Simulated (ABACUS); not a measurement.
# TlBiTe2 under changes of volume

One of the cells (33.502 Å³/atom); the others are scaled copies at fixed shape and fractional positions:

```xyz
4
Lattice="2.2481 1.2980 7.6542 -2.2481 1.2980 7.6542 0.0000 -2.5959 7.6542" Properties=species:S:1:pos:R:3 pbc="T T T"
Bi    0.0000    0.0000   11.4812
Tl    0.0000    0.0000    0.0000
Te    0.0000    0.0000    5.7406
Te    0.0000    0.0000   17.2219
```

| Property | Result |
| --- | --- |
| Program | ABACUS 3.10.1 |
| Functional | PBE |
| Potentials or basis | PseudoDojo NC SR 0.4.1 PBE standard |
| Cutoff | 1129 eV |
| Density cutoff | 4517 eV |
| Basis | plane waves |
| k mesh | 7 × 7 × 7 |
| Occupations | fermi-dirac, width 0.05 eV |
| Spin | no spin polarisation |

```csv
volume (Å³/atom),energy over the lowest point (meV/atom),pressure (GPa),gap on the mesh (eV),largest force (eV/Å)
32.135,28.92,3.7,0.16,0.681
32.819,?,?,?,?
33.502,6.43,1.6,0.27,0.777
34.186,1.42,0.7,0.32,0.818
34.870,0.00,-0.1,0.37,0.856
```

Question: What does the run at 32.819 Å³/atom give?

Answer: Energy over the lowest point 15.43 meV/atom; pressure 2.6 GPa; gap on the mesh 0.22 eV; largest force 0.731 eV/Å.

Worked out: A Birch-Murnaghan fit of order 2 (a polynomial in V^(-2/3)) to the other rows has its minimum at 34.81 Å³/atom with B0 = V·E''(V) = 40 GPa at fixed shape and positions, which overstates the stiffness. It gives 15.46 meV/atom at 32.819 Å³/atom, against the run's 15.43, and -dE/dV = 2.6 GPa, against 2.6. A straight line through the other rows of the gap, of slope 2.57 eV per unit of ln V (its deformation potential), gives 0.22 eV, against the run's 0.22.

Energies are extrapolated to zero smearing.

Caveats: spin-orbit coupling is left out, which as a rule narrows the gap of such compounds by several tenths of an eV; an odd mesh through Γ misses points on the zone boundary, where band edges often lie; the cell's inner coordinates are idealised or old, which leaves forces on the atoms.

Cost: 5 timed runs behind this (PBE equation of state; inputs of 4 atoms) needed 4.7 to 5 min of wall time each (median 4.9 min), on 4 MPI ranks of Intel Xeon Platinum 8488C (Sapphire Rapids). Launch command: `OMP_NUM_THREADS=1 mpirun -np 4 abacus > log`. The hosts were shared with other jobs.
